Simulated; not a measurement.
Space group P6_3/mmc (No. 194). a = 4.355 Å, b = 4.355 Å, c = 5.607 Å, α = 90.00°, β = 90.00°, γ = 120.00°
```json
{"atom": "Sn", "site": "2c", "symmetry": "-6m2", "x": "0.3333", "y": "0.6667", "z": "0.2500"}
{"atom": "Au", "site": "2a", "symmetry": "-3m.", "x": "0.0000", "y": "0.0000", "z": "0.0000"}
```

Equation of state of this SnAu structure (not necessarily the ground state), with shape and atoms relaxed at each volume where symmetry leaves them free. It has no gap at any of these volumes. Method: DFT r2SCAN, scalar-relativistic, plane waves, PAW.

Plane waves to 500 eV, a k mesh through Γ of 12×12×8 on the computed 4-atom cell and Gaussian smearing (0.10 eV); no spin polarisation.

```
V (Å³/atom) E − E(largest V) (meV/atom) P (GPa)
     20.264                        64.92    15.18
     20.955                        10.56    10.22
     21.646                       -24.51     6.16
     22.336                       -43.66     2.79
     23.027                       -49.55     0.00
     23.718                       -44.47    -2.31
     24.409                       -30.36    -4.21
     25.330                         0.00    -6.27
```

Fit a third-order Birch–Murnaghan equation to E(V).

V0 = 23.03 Å³/atom, B0 = 84 GPa, B0' = 5.2.

Spin-orbit coupling is left out, which matters for the bands of heavy elements.

Wall times with 4 atoms in the input, where recorded: r2SCAN fixed-volume relaxation (4 runs), 2.3 to 2.8 min each; r2SCAN cell relaxation, 4.4 min. They ran on one thread of Arm Neoverse V1. Launch command: `dft run input.yaml --threads 1 --pin off --max-ram 2560MiB --backend cpu --events-out ev --progress --plain --runs-dir out`. This isn't a like-for-like benchmark. The hosts were shared with other jobs. The program was a development build.
